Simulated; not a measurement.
Geometry optimisation: input, command and trajectory.

```yaml
crystal:
  lattice:
    - [2.0467902495, 1.1817149015, 5.3591145475]
    - [-2.0467902495, 1.1817149015, 5.3591145475]
    - [0.0, -2.363429803, 5.3591145475]
  atoms:
    - { symbol: Ca, position: [0.0, 0.0, 0.0] }
    - { symbol: Ge, position: [0.7981802017, 0.7981802017, 0.7981802017] }
    - { symbol: Ge, position: [0.2018197983, 0.2018197983, 0.2018197983] }
basis:
  ecutwfc: 420
kpoints:
  mp_grid: { grid: [12, 12, 12] }
hamiltonian:
  xc: pbe
scf:
  occupations: { method: gaussian, width: 0.1 }
output:
  forces: true
  stress: true
  eigenvalues: true
relax:
  adjacent_minimum: "off"
  f_tol: 0.01
  max_steps: 30
  cell: { stress_tol: 0.1, fix: [volume] }
```

```bash
dft run input.yaml --threads 1 --pin off --max-ram 2560MiB --backend cpu --events-out ev --progress --plain --runs-dir out
```

Theory: DFT PBE, scalar-relativistic, plane waves, PAW.

The volume is held at 1.06 times that of the relaxed cell.

Of 4 frames 3 are shown, positions in Å and forces in eV/Å; the SCF threshold varies from step to step. Steps run on the plane waves of an earlier cell, with a Pulay correction in the pressure. The basis is chosen afresh for the last frame, the zero of the energies, and at times for earlier ones too; energy and pressure step there, also at an unchanged geometry.

```xyz
3
Lattice="2.0468 1.1817 5.3591 -2.0468 1.1817 5.3591 0.0000 -2.3634 5.3591" Properties=species:S:1:pos:R:3:forces:R:3 pbc="T T T" step=1 free_energy_over_end_meV_per_atom=0.14 pressure_GPa=-2.59
Ca    0.0000    0.0000    0.0000    0.0000    0.0000    0.0000
Ge    0.0000    0.0000   12.8326    0.0000    0.0000    0.0718
Ge    0.0000    0.0000    3.2447    0.0000    0.0000   -0.0718
3
Lattice="2.0485 1.1827 5.3502 -2.0485 1.1827 5.3502 0.0000 -2.3654 5.3502" Properties=species:S:1:pos:R:3:forces:R:3 pbc="T T T" step=2 free_energy_over_end_meV_per_atom=0.10 pressure_GPa=-2.49
Ca    0.0000    0.0000    0.0000    0.0000    0.0000    0.0000
Ge    0.0000    0.0000   12.8207    0.0000    0.0000   -0.0549
Ge    0.0000    0.0000    3.2299    0.0000    0.0000    0.0549
3
Lattice="2.0474 1.1821 5.3559 -2.0474 1.1821 5.3559 0.0000 -2.3641 5.3559" Properties=species:S:1:pos:R:3:forces:R:3 pbc="T T T" step=4 free_energy_over_end_meV_per_atom=0.00 pressure_GPa=-2.54
Ca    0.0000    0.0000    0.0000    0.0000    0.0000    0.0000
Ge    0.0000    0.0000   12.8305    0.0000    0.0000    0.0007
Ge    0.0000    0.0000    3.2374    0.0000    0.0000   -0.0007
```

Time: 67 s on 1 thread of Arm Neoverse V1, with other jobs on the host, peak memory 0.55 GiB.